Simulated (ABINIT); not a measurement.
The system is ZrPbO3.

```xyz
5
Lattice="4.2089 0.0000 0.0000 0.0000 4.2089 0.0000 0.0000 0.0000 4.2089" Properties=species:S:1:pos:R:3 pbc="T T T"
Pb    2.1045    2.1045    2.1045
Zr    0.0000    0.0000    0.0000
O     0.0000    2.1045    0.0000
O     0.0000    0.0000    2.1045
O     2.1045    0.0000    0.0000
```

The cell is a database's computed one.

| Quantity | Value |
| --- | --- |
| Program | ABINIT 10.8.3 (patched build) |
| Task | relaxation of cell and atoms |
| Functional | LDA |
| Potentials or basis | PseudoDojo NC SR LDA v0.4.1 standard |
| Cutoff | 1143 eV |
| k mesh | 4 × 4 × 4 |
| Occupations | fermi-dirac, width 0.05 eV |
| Spin | no spin polarisation |

At the start: pressure -11.2 GPa; volume 14.91 Å³/atom.

Problem. How do energy, volume and symmetry change on relaxing?

Solution. Over 5 steps the energy falls by 39.1 meV/atom and the volume is 13.87 Å³/atom (-7.0 %); space group Pm-3m (No. 221, to 0.05 Å).

The path:
| step | energy change (eV) | largest force (eV/Å) | pressure (GPa) | volume (Å³) |
| --- | --- | --- | --- | --- |
| 1 | 0.0000 | 0.0000 | -11.23 | 74.56 |
| 2 | -0.1402 | 0.0000 | -6.35 | 72.03 |
| 3 | -0.1946 | 0.0000 | 0.74 | 69.06 |
| 4 | -0.1953 | 0.0000 | -0.04 | 69.36 |
| 5 | -0.1953 | 0.0000 | 0.00 | 69.34 |

Final structure:
```cif
data_structure
_symmetry_space_group_name_H-M 'P 1'
_symmetry_Int_Tables_number 1
_cell_length_a 4.1083
_cell_length_b 4.1083
_cell_length_c 4.1083
_cell_angle_alpha 90.000
_cell_angle_beta 90.000
_cell_angle_gamma 90.000
_cell_volume 69.34
loop_
_atom_site_label
_atom_site_type_symbol
_atom_site_fract_x
_atom_site_fract_y
_atom_site_fract_z
_atom_site_occupancy
Pb1 Pb 0.50000 0.50000 0.50000 1
Zr1 Zr 0.00000 0.00000 0.00000 1
O1 O 0.00000 0.50000 0.00000 1
O2 O 0.00000 0.00000 0.50000 1
O3 O 0.50000 0.00000 0.00000 1
```

Cost: the LDA cell relaxation behind this (5 atoms in its input) took 6.4 min on one thread of Intel Xeon Platinum 8488C (Sapphire Rapids). Launch command: `abinit run.abi > log 2>&1`. The host was shared with other jobs.
